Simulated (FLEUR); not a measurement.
# CdS (Hawleyite) (F-43m) in FLEUR: a series of runs, part 2 of 2

FLEUR MaX-R8.1 (later development tree). The steps go on from the part before.

## Step 5: Equation of state, r2SCAN, 24.81 Å³/atom

Changes to inp.xml since step 4:

```diff
@@ -27,3 +27,3 @@
       <xi:include xmlns:xi="http://www.w3.org/2001/XInclude" href="sym.xml"> </xi:include>
-      <bulkLattice scale="0.9864848297">
+      <bulkLattice scale="1.0000000000">
          <bravaisMatrix>
```

Command:

```
inpgen -f crystal.txt -profile fastHighL
# inp.xml edited to the form shown
fleur_MPI
```

It took 5.1 min on 1 thread of Intel Xeon 6975P-C (Granite Rapids), shared host; peak memory 0.11 GiB.

The run converged. Its results:

* Free energy: -163146.4439 eV
* Band gap on the k mesh: 1.59 eV, direct
* Valence electrons inside the program's atomic spheres: Cd 18.33; S 3.35 (radii Cd 2.45, S 1.84 bohr)

Caveat: the meta-GGA is that of a development version, with a GGA for the radial functions and cores and without core tails.

## Step 6: Equation of state, r2SCAN, 25.80 Å³/atom (volume scaled by 1.04)

Changes to inp.xml since step 5:

```diff
@@ -27,3 +27,3 @@
       <xi:include xmlns:xi="http://www.w3.org/2001/XInclude" href="sym.xml"> </xi:include>
-      <bulkLattice scale="1.0000000000">
+      <bulkLattice scale="1.0131594038">
          <bravaisMatrix>
```

Potentials or basis: all-electron, FLAPW.

Command:

```
inpgen -f crystal.txt -profile fastHighL
# inp.xml edited to the form shown
fleur_MPI
```

Run time: 5.4 min. Hardware: 1 thread of Intel Xeon 6975P-C (Granite Rapids), shared host; peak memory 0.11 GiB.

Results (log left out):

* Free energy: -163146.4467 eV
* Band gap on the k mesh: 1.49 eV, direct
* Valence electrons inside the program's atomic spheres: Cd 18.30; S 3.33 (radii Cd 2.45, S 1.84 bohr)

Caveat: the meta-GGA is that of a development version, with a GGA for the radial functions and cores and without core tails.

## Step 7: Equation of state, r2SCAN, 26.30 Å³/atom (volume scaled by 1.06)

Changes to inp.xml since step 6:

```diff
@@ -27,3 +27,3 @@
       <xi:include xmlns:xi="http://www.w3.org/2001/XInclude" href="sym.xml"> </xi:include>
-      <bulkLattice scale="1.0131594038">
+      <bulkLattice scale="1.0196128224">
          <bravaisMatrix>
```

Command:

```
inpgen -f crystal.txt -profile fastHighL
# inp.xml edited to the form shown
fleur_MPI
```

Run time: 4.4 min. Hardware: 1 thread of Intel Xeon 6975P-C (Granite Rapids), shared host; peak memory 0.11 GiB.

Results (log left out):

```yaml
Free_energy: -163146.4365 eV
Band_gap_on_the_k_mesh: 1.45 eV, direct
Valence_electrons_inside_the_program's_atomic_spheres: Cd 18.28; S 3.32 (radii Cd 2.45, S 1.84 bohr)
```

Caveat: the meta-GGA is that of a development version, with a GGA for the radial functions and cores and without core tails.

## Step 8: Equation of state, r2SCAN

No new run: the results of the series are fitted here.

What came out:

| Item | Value |
| --- | --- |
| Equilibrium volume | 25.38 Å³/atom (rough: see the caveat) |
| Bulk modulus | 65 GPa (rough) |

Energy against volume, from the lowest point:
```
volume (Å³/atom)  energy (meV/atom)
          23.319              36.63
          23.815              19.99
          24.808               1.38
          25.800               0.00
          26.296               5.06
```

Caveat: the fit is doubtful: noisy points or a state that changes with volume; the meta-GGA is that of a development version, with a GGA for the radial functions and cores and without core tails.
